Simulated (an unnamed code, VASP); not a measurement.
## One calculation of Hf3H, two programs

```
CELL_PARAMETERS angstrom
3.12407 0.00000 0.00000
-1.56203 2.70552 0.00000
0.00000 0.00000 24.10158
ATOMIC_POSITIONS crystal
Hf 0.66667 0.33333 0.35267
Hf 0.33333 0.66667 0.45051
Hf 0.00000 0.00000 0.56000
H 0.00000 0.00000 0.63746
```

Alike in both runs: functional PBEsol; k mesh 9 × 9 × 1; occupations gaussian, width 0.1 eV; no spin polarisation.

The unnamed code relaxed the structure, and its values are those at the end. VASP's run is a single point on that final structure, the one shown.

|  | VASP | unnamed code |
| --- | --- | --- |
| version | VASP 6.6.1 | unnamed code |
| potentials or method | VASP PAW PBE potentials, release 64 (Hf_pv, H) | scalar-relativistic, plane waves, PAW |
| plane-wave cutoff (eV) | 520 | 420 |
| valence electrons in the cell | 31 | 79 |

```csv
,VASP,unnamed code,unnamed code less VASP
gap on the k mesh at the Fermi level (eV),none,none,-
rms of the force components (eV/Å),0.014,0.003,-0.0114
```

A gap of «none» marks a metal or a gap that the smearing closes. The two sets of potentials don't hold the same shells in valence.

Caveats: the PAW data sets were made with another functional, which shifts forces and pressure a little (VASP). Spin-orbit coupling is left out, which matters for the levels of Hf.
